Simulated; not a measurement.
Crystal: NaTiO2.

```
Ti Na O
1.0
     1.50659    0.86983    5.39905
    -1.50659    0.86983    5.39905
     0.00000   -1.73966    5.39905
Ti Na O
1 1 2
Direct
  0.50000 0.50000 0.50000
  0.00000 0.00000 0.00000
  0.23620 0.23620 0.23620
  0.76380 0.76380 0.76380
```

The cell comes from a database or a generator and needn't be the stable form of this composition.

```yaml
Program: an electronic-structure code
Task: relaxation of cell and atoms
Functional: PBEsol
Potentials_or_basis: built-in PAW
Cutoff: "420 eV (not typed: the program's choice for these potentials)"
k_mesh: 10 × 10 × 10
Occupations: fermi-dirac, width 0.05 eV
Spin: no spin polarisation
```

At the start: volume 10.61 Å³/atom.

Question: How do energy, volume and symmetry change on relaxing?

Answer: It ends after 7 steps and the volume is 10.34 Å³/atom (-2.5 %); space group R-3m (No. 166, to 0.05 Å).

The path:
```csv
step,energy change (eV),largest force (eV/Å),volume (Å³)
1,0.0000,0.0313,42.45
2,-0.0328,0.1730,41.69
3,-0.0380,0.0114,41.50
4,-0.0383,0.0090,41.43
5,-0.0357,0.0084,41.43
6,-0.0359,0.0056,41.37
7,-0.0357,0.0056,41.37
```

Final structure:
```yaml
crystal:
  lattice:
    - [1.47634, 0.85237, 5.47956]
    - [-1.47634, 0.85237, 5.47956]
    - [0.00000, -1.70473, 5.47956]
  atoms:
    - { symbol: Ti, position: [0.50000, 0.50000, 0.50000] }
    - { symbol: Na, position: [0.00000, 0.00000, 0.00000] }
    - { symbol: O, position: [0.23655, 0.23655, 0.23655] }
    - { symbol: O, position: [0.76345, 0.76345, 0.76345] }
```

Caveat: the plane-wave basis is chosen anew once the cell has moved, so the energies of steps on either side of that aren't comparable; the pressure holds a Pulay correction of +0.6 GPa for the finite cutoff; an odd number of electrons without spin polarisation forces a metal; a magnetic or distorted state may lie lower; the PAW data sets come from PBE, with cores solved anew for the run's functional, which leaves a small shift of forces and pressure.

Run time: the PBEsol cell relaxation behind this (4 atoms in its input) took 7.7 s (wall time) on 2 threads of AMD EPYC 9R45 (Zen 5), with a peak memory of 0.48 GiB. Launch command: `dft run input.yaml --threads 2 --pin off --max-ram 5632MiB --backend cpu --events-out ev --progress --plain --runs-dir out`. The host was shared with other jobs. The program was a development build.
